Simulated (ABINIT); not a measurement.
Here is an ABINIT 10.8.3 (patched build) calculation.

Contents of run.abi:

```
# Datasets: one volume each
ndtset 7
getwfk -1
scalecart1 3*0.9795861087
scalecart2 3*0.9864848297
scalecart3 3*0.9932883884
scalecart4 3*1.0000000000
scalecart5 3*1.0066227096
scalecart6 3*1.0131594038
scalecart7 3*1.0196128224

# Pseudopotentials
pp_dirpath "./"
pseudos "Mo.upf, Ti.upf"

# Structure
acell 5.3819279683 5.3819279683 8.0326994735
rprim
     0.5595419815    -0.8288020095     0.0000000000
     0.5595419815     0.8288020095     0.0000000000
     0.0000000000     0.0000000000     1.0000000000
ntypat 2
znucl 42 22
natom 2
typat 1 2
chkprim 0
chksymtnons 0
tolsym 1.0e-6
xred
     0.0000000000     0.0000000000     0.0000000000
     0.5000000000     0.5000000000     0.5000000000

# Plane-wave basis
ecut 1142.878222 eV

# k points
kptopt 1
ngkpt 10 10 6
nshiftk 1
shiftk 0.0 0.0 0.0

# Exchange and correlation
ixc -116133

# Bands and occupations
nband 17
occopt 3
tsmear 0.05 eV

# SCF cycle
nstep 100
tolvrs 1.0e-10

# Output
iomode 3
prtwf 1
prtden 0
prteig 0
prtebands 0
enunit 2
```

Potentials or basis: PseudoDojo NC SR PBEsol v0.4.1 standard.

The run is started by

```sh
$ abinit run.abi > log 2>&1
```

Question: Predict the pressure derivative of the bulk modulus.

Answer: 3.8.

Question: Predict the equilibrium volume.

Answer: 15.41 Å³/atom.

Question: Estimate the bulk modulus at fixed shape and positions.

Answer: 188 GPa.

Energy against volume, from the lowest point:
```
volume (Å³/atom)  energy (meV/atom)
          15.030               5.58
          15.350               0.00
          15.669               2.36
          15.989              11.91
          16.309              27.96
          16.629              49.90
          16.948              77.18
```

Caveat: pressures at fixed basis lie under the slope of the energies; the cell was scaled at fixed shape and fractional positions, which overstates the stiffness of a crystal with free parameters, most of all of layers and chains.

Run time: the PBEsol equation of state behind this (2 atoms in its input) took 30 min on one thread of Arm Neoverse V1. The host was shared with other jobs.
